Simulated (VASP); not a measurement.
# InP (F-43m) in VASP: further runs, part 2 of 2

VASP 6.6.1.

## 5. Single point, PBE (grid = ENCUT=460 dk=0.45 cell=2x2x1 ISMEAR=0 SIGMA=0.05 LREAL=Auto EDIFF=1e-06)

INCAR reads:

```
SYSTEM = InP
PREC     = Accurate       ! precision mode
ENCUT    = 460            ! plane-wave cutoff, eV
EDIFF    = 1E-6           ! SCF threshold, eV
ISMEAR   = 0              ! smearing method
SIGMA    = 0.05           ! smearing width, eV
LREAL    = Auto         
LASPH    = .True.         ! aspherical terms in the spheres
NELM     = 120            ! most SCF steps
ALGO     = Fast           ! electronic algorithm
ISIF     = 2              ! what is computed and relaxed
LWAVE    = .False.        ! write WAVECAR
LCHARG   = .False.        ! write CHGCAR
GGA      = PE             ! functional
NBANDS   = 44             ! bands
```

KPOINTS reads:

```
regular mesh
0
Gamma
  5 5 5
  0 0 0
```

POSCAR reads:

```
InP
1.0
    0.0000000000      5.8610000000      5.8610000000
    5.8610000000      0.0000000000      5.8610000000
    2.9305000000      2.9305000000      0.0000000000
In P
4 4
Direct
    0.0000000000      0.0000000000      0.0000000000
    0.0000000000      0.5000000000      0.0000000000
    0.5000000000      0.0000000000      0.0000000000
    0.5000000000      0.5000000000      0.0000000000
    0.3750000000      0.3750000000      0.7500000000
    0.3750000000      0.8750000000      0.7500000000
    0.8750000000      0.3750000000      0.7500000000
    0.8750000000      0.8750000000      0.7500000000
```

Potentials or basis: VASP PAW PBE potentials, release 64 (In_d, P).

Launch:

```bash
$ cat potpaw_PBE.64/In_d/POTCAR potpaw_PBE.64/P/POTCAR > POTCAR
$ mpirun -np 1 vasp_std > vasp.out
```

OUTCAR:

```text
SYSTEM = InP
   PREC = Accurate
   ENCUT = 460
   EDIFF = 1E-6
   ISMEAR = 0
   LREAL = Auto
   LASPH = .True.
   NELM = 120
   ISIF = 2
   GGA = PE

 Found     27 irreducible k-points:

 Following reciprocal coordinates:
            Coordinates               Weight
  0.000000  0.000000  0.000000      1.000000
  0.200000  0.000000  0.000000      4.000000
  0.400000  0.000000  0.000000      4.000000
  0.200000  0.200000  0.000000      2.000000
  0.400000  0.200000  0.000000      4.000000
 -0.400000  0.200000  0.000000      4.000000
   k-points           NKPTS =     27   k-points in BZ     NKDIM =     27   number of bands    NBANDS=     44
[... 365 lines left out ...]
  Total        4.2235216      4.2235216      4.0918204      0.0898264      0.0000000      0.0000000
  in kB       33.6101258     33.6101258     32.5620680      0.7148244      0.0000000      0.0000000
  external PRESSURE =      33.2607732 kB  Pullay stress =       0.0000000 kB

 VOLUME and BASIS-vectors are now :
 -----------------------------------------------------------------------------
  energy-cutoff  :      460.00
  volume of cell :      201.33
      direct lattice vectors                 reciprocal lattice vectors
     0.000000000  5.861000000  5.861000000    -0.085309674  0.085309674  0.085309674
     5.861000000  0.000000000  5.861000000     0.085309674 -0.085309674  0.085309674
     2.930500000  2.930500000  0.000000000     0.170619348  0.170619348 -0.170619348

 POSITION                                       TOTAL-FORCE (eV/Angst)
 -----------------------------------------------------------------------------------
      0.00000      0.00000      0.00000         0.000000      0.000000      0.002009
      2.93050      0.00000      2.93050         0.000000      0.000000      0.002009
      0.00000      2.93050      2.93050         0.000000      0.000000      0.002009
      2.93050      2.93050      5.86100         0.000000      0.000000      0.002009
      4.39575      4.39575      4.39575        -0.000000     -0.000000     -0.002009
      7.32625      4.39575      7.32625        -0.000000     -0.000000     -0.002009
      4.39575      7.32625      7.32625        -0.000000     -0.000000     -0.002009
      7.32625      7.32625     10.25675        -0.000000     -0.000000     -0.002009
 -----------------------------------------------------------------------------------
    total drift:                               -0.000000     -0.000000     -0.000005

  FREE ENERGIE OF THE ION-ELECTRON SYSTEM (eV)
  ---------------------------------------------------
  free  energy   TOTEN  =       -33.5084634488 eV

  energy  without entropy=      -33.5084634488  energy(sigma->0) =      -33.50846345
```

OSZICAR:

```text
N       E                     dE             d eps       ncg     rms          rms(c)
DAV:   1     0.682888372791E+03    0.68289E+03   -0.30167E+04  2376   0.173E+03
DAV:   2     0.591166856052E+02   -0.62377E+03   -0.61042E+03  2384   0.455E+02
DAV:   3    -0.296051189264E+02   -0.88722E+02   -0.86455E+02  2764   0.189E+02
[... 15 lines left out ...]
RMM:  19    -0.335085137694E+02   -0.89978E-05   -0.10195E-05  2615   0.137E-02    0.293E-01
RMM:  20    -0.335084639407E+02    0.49829E-04   -0.12711E-04  4018   0.889E-02    0.169E-01
RMM:  21    -0.335084614772E+02    0.24635E-05   -0.45897E-05  3529   0.305E-02    0.776E-02
RMM:  22    -0.335084625972E+02   -0.11201E-05   -0.71244E-06  2549   0.163E-02    0.131E-02
RMM:  23    -0.335084634488E+02   -0.85159E-06   -0.42808E-06  2072   0.105E-02
   1 F= -.33508463E+02 E0= -.33508463E+02  d E =-.197709E-15
```

stdout:

```text
POSCAR found type information on POSCAR InP
 POSCAR found :  2 types and       8 ions
 scaLAPACK will be used
 -----------------------------------------------------------------------------
|                                                                             |
|                                                                             |
|     You have a (more or less) 'small supercell' and for smaller cells       |
|     it is recommended to use the reciprocal-space projection scheme!        |
|     The real-space optimization is not efficient for small cells and it     |
|     is also less accurate ...                                               |
|     Therefore, set LREAL=.FALSE. in the INCAR file.                         |
|                                                                             |
 -----------------------------------------------------------------------------

 LDA part: xc-table for (Slater+PW92), standard interpolation
 POSCAR, INCAR and KPOINTS ok, starting setup
 FFT: planning ... GRIDC
 FFT: planning ... GRID_SOFT
 FFT: planning ... GRID
 WAVECAR not read
 entering main loop
```

Hardware: 1 thread of AMD EPYC 9R45 (Zen 5), shared host.

The run converged, but some of its settings lie outside the range that counts as converged, so its numbers aren't taken as properties of the crystal.

Results:

- Free energy: -33.5085 eV
- Pressure: 3.3 GPa
- Band gap on the k mesh: 0.71 eV

Caveat: spin-orbit coupling is left out, which moves the levels of the heavy elements; the run breaks the cell's symmetry a little.

## 6. Single point, PBE (grid = ENCUT=520 dk=0.45 cell=2x2x1 ISMEAR=0 SIGMA=0.05 LREAL=Auto EDIFF=1e-06)

INCAR: that of step 5 with these lines changed.

```diff
@@ -2,3 +2,3 @@
 PREC     = Accurate       ! precision mode
-ENCUT    = 460            ! plane-wave cutoff, eV
+ENCUT    = 520            ! plane-wave cutoff, eV
 EDIFF    = 1E-6           ! SCF threshold, eV
```

KPOINTS is that of step 5.

POSCAR is that of step 5.

Potentials or basis: VASP PAW PBE potentials, release 64 (In_d, P).

Launch:

```bash
$ cat potpaw_PBE.64/In_d/POTCAR potpaw_PBE.64/P/POTCAR > POTCAR
$ mpirun -np 1 vasp_std > vasp.out
```

On 1 thread of AMD EPYC 9R45 (Zen 5), shared host.

These settings aren't checked as converged: the numbers below hold their error.

Results:

```
Free energy            : -33.5148 eV
Pressure               : 3.3 GPa
Band gap on the k mesh : 0.71 eV
```

Caveat: spin-orbit coupling is left out, which moves the levels of the heavy elements; the run breaks the cell's symmetry a little.
